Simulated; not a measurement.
CaNi2:

```xyz
6
Lattice="0.0000 3.5627 3.5627 3.5627 0.0000 3.5627 3.5627 3.5627 0.0000" Properties=species:S:1:pos:R:3 pbc="T T T"
Ni    2.6720    2.6720    0.8907
Ni    2.6720    0.8907    2.6720
Ni    0.8907    2.6720    2.6720
Ni    0.8907    0.8907    0.8907
Ca    5.3440    5.3440    5.3440
Ca    3.5627    3.5627    3.5627
```

The cell is a database's computed one.

Base run:

| Item | Value |
| --- | --- |
| Program | unnamed code |
| Functional | PBE |
| Potentials or basis | built-in PAW |
| Cutoff | 420 eV (not typed: the program's choice for these potentials) |
| k mesh | 6 × 6 × 6 |
| Occupations | fermi-dirac, width 0.05 eV |
| Spin | collinear spin, ferromagnetic start |
| Starting moments | [0.25, 0.25, 0.25, 0.25, 0.0, 0.0] μB |
| Fixed moment | 1 μB |

Its results: pressure 3.2 GPa; site moments Ni +0.26; Ca -0.01 μB.

The run is repeated on the same cell with these changes: fixed moment from 1 μB to 2 μB; moments at the start from [0.25, 0.25, 0.25, 0.25, 0.0, 0.0] to [0.5, 0.5, 0.5, 0.5, 0.0, 0.0]. What comes out?

Pressure 4.0 GPa; site moments Ni +0.47; Ca +0.01 μB.

Caveats: the total moment is fixed, so each spin has its own Fermi level; the thresholds are loose for stress.

Of two timed runs behind this (PBE single point; inputs of 6 atoms), the shorter took 5.5 s of wall time and the longer 6.3 s, on 2 threads of Arm Neoverse V2. Launch command: `dft run input.yaml --threads 2 --pin off --max-ram 5632MiB --backend cpu --events-out ev --progress --plain --runs-dir out`. The hosts were shared, so the times are rough. The program was a development build.
